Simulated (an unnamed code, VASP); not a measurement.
## SiO2 in VASP and in the unnamed code

```
Si O
1.0
     4.91748    0.00000    0.00000
    -2.45874    4.25866    0.00000
     0.00000    0.00000    5.42262
Si O
3 6
Direct
  0.46625 0.00000 0.66667
  0.00000 0.46625 0.33333
  0.53375 0.53375 0.00000
  0.27371 0.41019 0.22002
  0.58981 0.86351 0.88669
  0.13649 0.72629 0.55335
  0.41019 0.27371 0.77998
  0.86351 0.58981 0.11331
  0.72629 0.13649 0.44665
```

Alike in both runs: functional PBE; dispersion D3(BJ); k mesh 6 × 6 × 4; occupations gaussian, width 0.02 eV; no spin polarisation.

The unnamed code relaxed the structure, and its values are those at the end. VASP's run is a single point on that final structure, the one shown.

|  | VASP | unnamed code |
| --- | --- | --- |
| version | VASP 6.6.1 | unnamed code |
| potentials or method | VASP PAW PBE potentials, release 64 (Si, O) | scalar-relativistic, plane waves, PAW |
| plane-wave cutoff (eV) | 520 | 520 |
| valence electrons in the cell | 48 | 48 |

The unnamed code gave:

- gap on the k mesh at the Fermi level (eV): 5.84
- least direct gap on the mesh (eV): 6.11
- pressure (GPa): 0.0
- rms of the force components (eV/Å): 0.000

Q: Which values does VASP return?

A: gap on the k mesh at the Fermi level (eV): 5.83; least direct gap on the mesh (eV): 6.11; pressure (GPa): 0.1; rms of the force components (eV/Å): 0.007.

A k mesh can miss the band edges. As with any semilocal functional, this PBE gap is likely too small.

Cost of the runs:

- unnamed code: 44 s of wall time on 2 threads of an Arm Neoverse N1, started by `dft run input.yaml --threads 2 --pin off --max-ram 4096MiB --backend cpu --events-out ev --progress --plain --runs-dir out`.

Each time is that of a single run on a host shared with other jobs, which can slow it. The unnamed code's time covers its whole relaxation, of 4 steps. The unnamed code was a development build.
